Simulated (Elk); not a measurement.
**PrAg: density and ELF between two neighbours**

```
CELL_PARAMETERS angstrom
3.76321 0.00000 0.00000
0.00000 3.76321 0.00000
0.00000 0.00000 3.76321
ATOMIC_POSITIONS crystal
Pr 0.50000 0.50000 0.50000
Ag 0.00000 0.00000 0.00000
```

Atoms are numbered in the order listed.

Structure from Materials Project entry mp-2525 (possibly hypothetical), not relaxed further.

Semilocal functionals without a Hubbard term describe localised f shells poorly; where the shell is localised, the real material differs.

Runs of this kind can end on a higher state of the open shell or of the magnetic order, so this needn't be the ground state of the method.

No spin–orbit coupling, which matters for the heavy atoms here.

All numbers below come from DFT, PBE, all-electron APW+lo, Dirac cores, scalar-relativistic bands (Elk 11.2.3 with local patches).

The runs use a Γ-centred 9×9×9 k mesh, Fermi–Dirac smearing of 0.0816 eV, R·Kmax = 8 on the mean sphere radius, lmax = 10, spin-polarised from start moments Pr1 up, ending with a cell moment of 2.51 μB; no run of a second program bears this one out, and levels, gaps and moments can depend on Elk's basis and start.

The line runs from the nucleus of Ag2 to its nearest neighbour, Pr1 or a periodic image of it, 3.259 Å away.

Sphere radii: Pr 2.80, Ag 2.60 bohr.

The ELF can kink where the line crosses a sphere's surface.

Rows next to the minimum are withheld:

```
x (Å)  density (e/Å³)   ELF  spin density (μB/Å³)
0.110             642  0.36               -0.0687
0.221             122  0.66             -3.03e-05
0.331            22.9  0.20              -0.00972
0.442            14.3  0.68               -0.0139
0.552            8.27  0.75               -0.0111
0.663            4.21  0.65              -0.00713
0.773            2.12  0.50              -0.00376
0.884            1.12  0.37              -0.00128
0.994           0.645  0.29               0.00052
1.105           0.407  0.25               0.00185
1.215            0.28  0.24               0.00289
2.099           0.417  0.42                0.0274
2.210           0.667  0.58                0.0439
2.320            1.07  0.66                0.0737
2.430             1.7  0.63                 0.129
2.541            2.62  0.45                 0.233
2.651            4.37  0.26                 0.435
2.762              10  0.35                 0.842
2.872            30.9  0.68                  1.65
2.983            72.8  0.59                  2.86
3.093             289  0.51                  2.94
```

Where is the density lowest on the line, and how low?

0.15 e/Å³, about 1.66 Å from Ag2, where the ELF is 0.14.

Cost: the Elk run behind this (2 atoms in its input) took 2.9 min on one thread (processor not recorded).
